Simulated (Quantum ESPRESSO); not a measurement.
## SmClO under changes of volume

One of the cells (17.762 Å³/atom); the others are scaled copies at fixed shape and fractional positions:

```
CELL_PARAMETERS angstrom
3.98200 0.00000 0.00000
0.00000 3.98200 0.00000
0.00000 0.00000 6.72100
ATOMIC_POSITIONS crystal
Sm 0.50000 0.00000 0.83000
Sm 0.00000 0.50000 0.17000
Cl 0.50000 0.00000 0.37000
Cl 0.00000 0.50000 0.63000
O 0.50000 0.50000 0.00000
O 0.00000 0.00000 0.00000
```

* Program: Quantum ESPRESSO 7.5
* Functional: PBEsol
* Potentials or basis: SSSP 1.3 efficiency PBE
* Cutoff: 748 eV
* Density cutoff: 5987 eV
* k mesh: 7 × 7 × 4
* Occupations: fermi-dirac, width 0.05 eV
* Spin: collinear spin, ferromagnetic start
* Starting moments: [5.0, 5.0, 0.0, 0.0, 0.0, 0.0] μB

| volume (Å³/atom) | energy over the lowest point (meV/atom) | pressure (GPa) | largest force (eV/Å) |
| --- | --- | --- | --- |
| 16.696 | ? | ? | ? |
| 17.051 | 3.03 | 2.5 | 0.744 |
| 17.406 | 0.00 | 0.3 | 0.502 |
| 17.762 | 1.64 | -1.7 | 0.280 |
| 18.117 | 7.45 | -3.5 | 0.077 |
| 18.472 | 16.97 | -5.1 | 0.112 |
| 18.827 | 29.81 | -6.5 | 0.285 |

What does the run at 16.696 Å³/atom give?

Energy over the lowest point 11.29 meV/atom; pressure 5.0 GPa; largest force 1.005 eV/Å.

Worked out: A Birch-Murnaghan fit of order 3 (a polynomial in V^(-2/3)) to the other rows has its minimum at 17.45 Å³/atom with B0 = V·E''(V) = 102 GPa and B' = 4.6 at fixed shape and positions, which overstates the stiffness. It gives 11.29 meV/atom at 16.696 Å³/atom, against the run's 11.29, and -dE/dV = 5.0 GPa, against 5.0.

Energies are extrapolated to zero smearing.

Caveats: the potentials were made for another functional, which shifts forces and pressure; the magnetic or orbital state may not be the lowest; the cell's inner coordinates are idealised or old, which leaves forces on the atoms; without U or exact exchange the f levels are misplaced, which can close gaps and shift moments and volumes.

Timing: 7 timed runs behind this (PBEsol single point; inputs of 6 atoms) needed 4.8 to 5.4 min of wall time each (median 5.1 min), on 2 MPI ranks of Arm Neoverse V2. Launch command: `OMP_NUM_THREADS=1 mpirun -n 2 pw.x -nk 2 -in pw.in > pw.out`. The hosts were shared with other jobs.
